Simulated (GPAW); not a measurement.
# Pd in GPAW: the effect of target pressure

The system is Pd.

```
CELL_PARAMETERS angstrom
0.00000 1.94650 1.94650
1.94650 0.00000 1.94650
1.94650 1.94650 0.00000
ATOMIC_POSITIONS crystal
Pd 0.00000 0.00000 0.00000
```

Alike in all runs:

```yaml
Program: GPAW 26.7.0
Task: relaxation of cell and atoms
Functional: PBEsol
Potentials_or_basis: PAW data sets generated in the run's folder for this functional
Cutoff: 600 eV
Basis: pw
k_mesh: 12 × 12 × 12
Occupations: fermi-dirac, width 0.05 eV
Spin: no spin polarisation
```

Each run relaxes the cell or the atoms first.

```tsv
target pressure	target pressure	relaxed volume (Å³/atom)
0 GPa	-	14.56
2 GPa	2 GPa	14.42
5 GPa	5 GPa	14.23
10 GPa	10 GPa	?
20 GPa	20 GPa	13.46
30 GPa	30 GPa	13.07
```

Problem. What does the run with target pressure 10 GPa give?

Solution. Relaxed volume 13.94 Å³/atom.

Worked out: In Murnaghan's law V^(-B') rises as a straight line in P. The other rows fit best with B' = 5.4, V0 = 14.56 Å³/atom and B0 = 205 GPa, which gives 13.94 Å³/atom at 10 GPa, against the run's 13.94.

Caveats: the real-space grid changes only in steps as the cell moves.

Time and hardware: 6 timed runs behind this (PBEsol cell relaxation) needed 31 to 39 s of wall time each (median 32 s), on one thread of Arm Neoverse V1. The hosts were shared with other jobs, which can slow a run.
